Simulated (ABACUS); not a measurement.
# NaTiO2 (R-3m) in ABACUS: further runs

One crystal, NaTiO2, is run at these levels: r2SCAN+U; tasks: single point.

All numbers are computed with ABACUS 3.10.1; they aren't measurements. Logs are shortened: lines on timing, memory, paths and dates and some standing lists are left out, and cuts for length are marked.

### Step 1. The crystal as given

Symmetry: R-3m, No. 166, trigonal system. The conventional cell has a = 3.013 Å, b = 3.013 Å, c = 16.197 Å, α = 90.00°, β = 90.00°, γ = 120.00°. Ti (site symmetry -3m) has 6 O at 2.07 Å as nearest neighbours. Around Na (site symmetry -3m) lie 6 O at 2.35 Å. O (site symmetry 3m) has 3 Ti at 2.07 Å and 3 Na at 2.35 Å as nearest neighbours.

The cell comes from a database or a generator and needn't be the stable form of this composition.

### Step 2. Single point, r2SCAN+U

File run_abacus.py:

```python
"""ABACUS run from a structure file: ASE reads it, the script writes STRU, KPT and INPUT."""
import re
import subprocess
from ase.io import read
from ase.units import Bohr

atoms = read("POSCAR")
atoms = atoms[(-atoms.numbers).argsort(kind="stable")]  # ABACUS lists atoms element by element
pseudo = {'Ti': 'Ti_ONCV_PBE-1.2.upf', 'Na': 'Na_ONCV_PBE-1.2.upf', 'O': 'O_ONCV_PBE-1.2.upf'}
orbital = {'Ti': 'Ti_confined-atom_7au_3s2p2d1f.orb', 'Na': 'Na_confined-atom_9au_3s2p1d.orb', 'O': 'O_confined-atom_6au_2s2p1d.orb'}
magmoms = None
kmesh = [5, 5, 5]
params = {
    'suffix': 'NaTiO2',
    'calculation': 'scf',
    'basis_type': 'lcao',
    'pseudo_dir': './',
    'orbital_dir': './',
    'symmetry': -1,
    'dft_functional': 'MGGA_X_R2SCAN+MGGA_C_R2SCAN',
    'ecutwfc': 100,
    'pseudo_rcut': 7,
    'nspin': 1,
    'nbands': 21,
    'ks_solver': 'genelpa',
    'smearing_method': 'fd',
    'smearing_sigma': 0.00367493,
    'scf_thr': 1e-06,
    'scf_nmax': 120,
    'mixing_type': 'broyden',
    'mixing_beta': 0.2,
    'cal_force': 1,
    'cal_stress': 1,
    'mixing_tau': 1,
    'dft_plus_u': 1,
    'orbital_corr': '2 -1 -1',
    'hubbard_u': '4 0 0',
    'mixing_restart': 0.0005,
    'mixing_dmr': 1,
    'out_mul': 1,
    'out_chg': 1,
}

symbols = atoms.get_chemical_symbols()
elements = list(dict.fromkeys(symbols))
lines = ["ATOMIC_SPECIES"] + [f"{e} {atoms.get_masses()[symbols.index(e)]:.4f} {pseudo[e]}" for e in elements]
if orbital:
    lines += ["", "NUMERICAL_ORBITAL"] + [orbital[e] for e in elements]
lines += ["", "LATTICE_CONSTANT", f"{1 / Bohr:.10f}", "", "LATTICE_VECTORS"]
lines += [" ".join(f"{x:.10f}" for x in v) for v in atoms.cell]
lines += ["", "ATOMIC_POSITIONS", "Direct"]
for e in elements:
    lines += ["", e, "0.0", str(symbols.count(e))]
    for i, p in enumerate(atoms.get_scaled_positions(wrap=False)):
        if symbols[i] == e:
            mag = "" if magmoms is None else " mag " + " ".join(str(x) for x in (magmoms[i] if isinstance(magmoms[i], list) else [magmoms[i]]))
            lines.append(" ".join(f"{x:.10f}" for x in p) + " 1 1 1" + mag)
open("STRU", "w").write("\n".join(lines) + "\n")
open("KPT", "w").write("K_POINTS\n0\nGamma\n%d %d %d 0 0 0\n" % tuple(kmesh))
open("INPUT", "w").write("INPUT_PARAMETERS\n" + "".join(f"{k:<20s}{v}\n" for k, v in params.items()))

done = subprocess.run(['mpirun', '-np', '4', 'abacus'])
if done.returncode:
    raise SystemExit(done.returncode)
log = open("OUT.NaTiO2/running_scf.log").read()
print("final energy (eV):", re.findall(r"FINAL_ETOT_IS (\S+)", log))
```

File POSCAR:

```
NaTiO2
1.0
    1.5065914500      0.8698309792      5.3990454898
   -1.5065914500      0.8698309792      5.3990454898
    0.0000000000     -1.7396619584      5.3990454898
Ti Na O
1 1 2
Direct
    0.5000000000      0.5000000000      0.5000000000
    0.0000000000      0.0000000000      0.0000000000
    0.2361963900      0.2361963900      0.2361963900
    0.7638036100      0.7638036100      0.7638036100
```

Potentials or basis: SG15 ONCV 1.2 PBE, DZP LCAO (the cutoffs set its grid).

Command:

```
$ OMP_NUM_THREADS=1 python run_abacus.py > log
```

running log:

```text
ABACUS v3.10.1

               Atomic-orbital Based Ab-initio Computation at UStc

 ------------------------------------------------------------------------------------

 READING GENERAL INFORMATION
                           global_out_dir = OUT.NaTiO2/
                           global_in_card = INPUT
                               pseudo_dir = ./
                              orbital_dir = ./
                                    DSIZE = 4
                                    GSIZE = 1

 READING UNITCELL INFORMATION
                                    ntype = 3
                  lattice constant (Bohr) = 1.88973
              lattice constant (Angstrom) = 1

 READING ATOM TYPE 1
                               atom label = Ti
                      L=0, number of zeta = 3
                      L=1, number of zeta = 2
                      L=2, number of zeta = 2
                      L=3, number of zeta = 1
             number of atom for this type = 1

 READING ATOM TYPE 2
                               atom label = Na
                      L=0, number of zeta = 3
                      L=1, number of zeta = 2
                      L=2, number of zeta = 1
             number of atom for this type = 1

 READING ATOM TYPE 3
                               atom label = O
                      L=0, number of zeta = 2
                      L=1, number of zeta = 2
                      L=2, number of zeta = 1
             number of atom for this type = 2

                        TOTAL ATOM NUMBER = 4
DIRECT COORDINATES
    atom                   x                   y                   z     mag                  vx                  vy                  vz
taud_Ti1            0.5000000000        0.5000000000        0.5000000000  0.0000        0.0000000000        0.0000000000        0.0000000000
taud_Na1            0.0000000000        0.0000000000        0.0000000000  0.0000        0.0000000000        0.0000000000        0.0000000000
taud_O1            0.2361963900        0.2361963900        0.2361963900  0.0000        0.0000000000        0.0000000000        0.0000000000
taud_O2            0.7638036100        0.7638036100        0.7638036100  0.0000        0.0000000000        0.0000000000        0.0000000000

                          Volume (Bohr^3) = 286.481
                             Volume (A^3) = 42.452

 Lattice vectors: (Cartesian coordinate: in unit of a_0)
             +1.50659           +0.869831            +5.39905
             -1.50659           +0.869831            +5.39905
                   +0            -1.73966            +5.39905
 Reciprocal vectors: (Cartesian coordinate: in unit of 2 pi/a_0)
            +0.331875           +0.191608          +0.0617393
            -0.331875           +0.191608          +0.0617393
                   +0           -0.383216          +0.0617393
 The esolver type has been set to : ksdft_lcao

                PAO radial cut off (Bohr) = 7

 Read in pseudopotential file is Ti_ONCV_PBE-1.2.upf
                     pseudopotential type = NC
          exchange-correlation functional = PBE
                 nonlocal core correction = 0
                        valence electrons = 12
                                     lmax = 2
                           number of zeta = 0
                     number of projectors = 6
                           L of projector = 0
                           L of projector = 0
                           L of projector = 1
                           L of projector = 1
                           L of projector = 2
                           L of projector = 2
 XC functional updated to : MGGA_X_R2SCAN+MGGA_C_R2SCAN
          exchange-correlation functional = MGGA_X_R2SCAN+MGGA_C_R2SCAN
                PAO radial cut off (Bohr) = 7

 Read in pseudopotential file is Na_ONCV_PBE-1.2.upf
                     pseudopotential type = NC
          exchange-correlation functional = PBE
                 nonlocal core correction = 0
                        valence electrons = 9
                                     lmax = 1
                           number of zeta = 0
                     number of projectors = 4
                           L of projector = 0
                           L of projector = 0
                           L of projector = 1
                           L of projector = 1
 XC functional updated to : MGGA_X_R2SCAN+MGGA_C_R2SCAN
          exchange-correlation functional = MGGA_X_R2SCAN+MGGA_C_R2SCAN
                PAO radial cut off (Bohr) = 7

 Read in pseudopotential file is O_ONCV_PBE-1.2.upf
                     pseudopotential type = NC
          exchange-correlation functional = PBE
                 nonlocal core correction = 0
                        valence electrons = 6
                                     lmax = 1
                           number of zeta = 0
                     number of projectors = 4
[... 38 lines left out ...]
                    number of plane waves = 38621
                         number of sticks = 1871

 PARALLEL PW FOR CHARGE/POTENTIAL
     PROC   COLUMNS(POT)             PW
        1            468           9656
        2            468           9656
        3            468           9655
        4            467           9654
 --------------- sum -------------------
        4           1871          38621
                            number of |g| = 2749
                                  max |g| = 36.163
                                  min |g| = 0.150666

----------- Double Check Mixing Parameters Begin ------------
mixing_type: broyden
mixing_beta: 0.2
mixing_gg0: 1
mixing_gg0_min: 0.1
mixing_ndim: 8
----------- Double Check Mixing Parameters End ------------

 SETUP K-POINTS
                                    nspin = 1
                   Input type of k points = Monkhorst-Pack(Gamma)
                                   nkstot = 125
K-POINTS DIRECT COORDINATES
 KPOINTS    DIRECT_X    DIRECT_Y    DIRECT_Z  WEIGHT
       1  0.00000000  0.00000000  0.00000000  0.0080
       2  0.20000000  0.00000000  0.00000000  0.0080
       3  0.40000000  0.00000000  0.00000000  0.0080
       4  0.60000000  0.00000000  0.00000000  0.0080
       5  0.80000000  0.00000000  0.00000000  0.0080
       6  0.00000000  0.20000000  0.00000000  0.0080
[... 22 lines left out ...]
      29  0.60000000  0.00000000  0.20000000  0.0080
      30  0.80000000  0.00000000  0.20000000  0.0080
[... 95 further k points ...]

           k-point number in this process = 125
       minimum distributed K point number = 125

[... K-POINTS CARTESIAN COORDINATES: 125 rows ...]

[... K-POINTS DIRECT COORDINATES: 125 rows ...]

 SETUP PLANE WAVES FOR WAVE FUNCTIONS
     energy cutoff for wavefunc (unit:Ry) = 100
              fft grid for wave functions = [ 72, 72, 72 ]
                    number of plane waves = 6533
                         number of sticks = 567

 PARALLEL PW FOR WAVE FUNCTIONS
     PROC   COLUMNS(POT)             PW
        1            142           1634
        2            141           1633
        3            142           1633
        4            142           1633
 --------------- sum -------------------
        4            567           6533

 SET NONLOCAL PSEUDOPOTENTIAL PROJECTORS
 SET NONLOCAL PSEUDOPOTENTIAL PROJECTORS
 SET NONLOCAL PSEUDOPOTENTIAL PROJECTORS
 max number of nonlocal projetors among all species is 6

 -------------------------------------------
 SELF-CONSISTENT
 -------------------------------------------

 SETUP SEARCHING RADIUS FOR PROGRAM TO SEARCH ADJACENT ATOMS
                  longest orb rcut (Bohr) = 9
   longest nonlocal projector rcut (Bohr) = 2.52
                     search radius (Bohr) = 23
              searching radius is (Bohr)) = 23
         searching radius unit is (Bohr)) = 1.89
                         PeriodicBoundary = 1
                        Radius(unit:lat0) = 12.2
                                   glayer = [ 6, 6, 6 ]
                             glayer_minus = [ 5, 5, 5 ]

Find the coordinate range of the input atom(unit:lat0).
                                  min_tau = [ -15.1, -17.4, -81 ]
                                  max_tau = [ 15.1, 17.4, 93.4 ]
                                BoxNumber = [ 11, 11, 11 ]

 SETUP EXTENDED REAL SPACE GRID FOR GRID INTEGRATION
                          real space grid = [ 72, 72, 72 ]
                 big cell numbers in grid = [ 24, 24, 24 ]
             meshcell numbers in big cell = [ 3, 3, 3 ]
                        extended fft grid = [ 45, 45, 45 ]
                dimension of extened grid = [ 115, 115, 115 ]
                            UnitCellTotal = 125

              Atom number in sub-FFT-grid = 4
    Local orbitals number in sub-FFT-grid = 66
                                ParaV.nnr = 62675
                                 init_chg = atomic

 LCAO ALGORITHM --------------- ION=   1  ELEC=   1--------------------------------
//=========================L(S)DA+U===========================//
atom_type=0  L=2  chi=0    U=4eV
Local occupation matrices
atoms  0
L  2
zeta  0
eigenvalues  0
  0.00000000  0.00000000  0.00000000  0.00000000  0.00000000  0.00000000
//=======================================================//
[... 321 lines left out ...]
 Density error is 0.000000389506
----------------------------------------------------------
     Energy           Rydberg                 eV
----------------------------------------------------------
 E_KohnSham     -264.8506018687      -3603.4773041443
 E_KS(sigma->0) -264.8498861403      -3603.4675661595
 E_Harris       -264.8506072417      -3603.4773772475
 E_band         -26.8286427666       -365.0224112321
 E_one_elec     -94.9118500635       -1291.3419685852
 E_Hartree      62.2488800670        846.9394630300
 E_xc           -41.4298250189       -563.6816873994
 E_Ewald        -190.8032841657      -2596.0118617670
 E_entropy(-TS) -0.0014314569        -0.0194759696
 E_descf        0.0000000000         0.0000000000
 E_exx          0.0000000000         0.0000000000
 E_Fermi        0.9425604213         12.8241924385
----------------------------------------------------------

 charge density convergence is achieved
 final etot is -3603.47730414432 eV
 EFERMI = 12.82419243850 eV

 STATE ENERGY(eV) AND OCCUPATIONS    NSPIN == 1
 1/125 kpoint (Cartesian) = 0.00000 0.00000 0.00000 (1206 pws)
       1     -49.914649       0.016000
       2     -43.126554       0.016000
       3     -24.947822       0.016000
       4     -24.735770       0.016000
       5     -24.735770       0.016000
       6     -13.448442       0.016000
[... 128 lines left out ...]
      20      15.267880       0.000000
      21      16.038253       0.000000

[... levels at 119 further k points ...]

 correction force for each atom along direction 1 is -0.000000
 correction force for each atom along direction 2 is -0.000000
 correction force for each atom along direction 3 is -0.000000
------------------------------------------------------------------------------------------
 TOTAL-FORCE (eV/Angstrom)
------------------------------------------------------------------------------------------
                       Ti1         0.0000000000         0.0000000000         0.0000000000
                       Na1         0.0000000000         0.0000000000         0.0000000000
                        O1         0.0000000000         0.0000000000         0.2010376055
                        O2         0.0000000000         0.0000000000        -0.2010376055
------------------------------------------------------------------------------------------

----------------------------------------------------------------
 TOTAL-STRESS (KBAR)
----------------------------------------------------------------
        29.6828972884        -0.0000000338        -0.0000000174
        -0.0000000338        29.6828962786         0.0000005872
        -0.0000000174         0.0000005872        48.4055651934
----------------------------------------------------------------
 TOTAL-PRESSURE: 35.923786 KBAR

 --------------------------------------------
 !FINAL_ETOT_IS -3603.4773041443199872 eV
 --------------------------------------------
```

Wall time 2.3 min (4 MPI ranks of Intel Xeon 6975P-C (Granite Rapids), shared host); peak memory 0.8 GiB.

What came out:

```
Free energy            : -3603.4773 eV
Pressure               : 3.6 GPa
Largest force          : 0.201 eV/Å
Band gap on the k mesh : none (metal or under the smearing width)
Mulliken charges       : Ti +1.31; Na +0.80; O -1.06 e
```

Forces in eV/Å, atoms in the order of the input:
```
Ti   0.000  0.000  0.000
Na   0.000  0.000  0.000
O    0.000  0.000  0.201
O    0.000  0.000 -0.201
```

Levels at points of the mesh, in eV from the Fermi level:
| k point | band 13 | band 14 | band 15 | band 16 | band 17 | band 18 | band 19 | band 20 |
| --- | --- | --- | --- | --- | --- | --- | --- | --- |
| (0.00, 0.00, 0.00) | -6.69 | -5.18 | -4.74 | -4.74 | 0.11 | 0.11 | 1.00 | 1.87 |

Eigenvalues of the final occupation matrices:
| site | spin | trace | eigenvalues |
| --- | --- | --- | --- |
| atom 1 Ti | 1 | 0.87 | 0.13 0.15 0.15 0.22 0.22 |

Caveat: the k mesh is coarse (spacing up to 0.49 Å⁻¹), so the values aren't converged; the atomic orbitals were generated for these runs and aren't a published set; Mulliken charges move with the basis; the potentials were made for another functional, which shifts forces and pressure; the basis of atomic orbitals isn't converged, which shifts pressures, moduli and gaps; an odd number of electrons without spin polarisation forces a metal; a magnetic or distorted state may lie lower; U without spin polarisation on a metal has little footing.

(Part 1 of 2 ends here.)
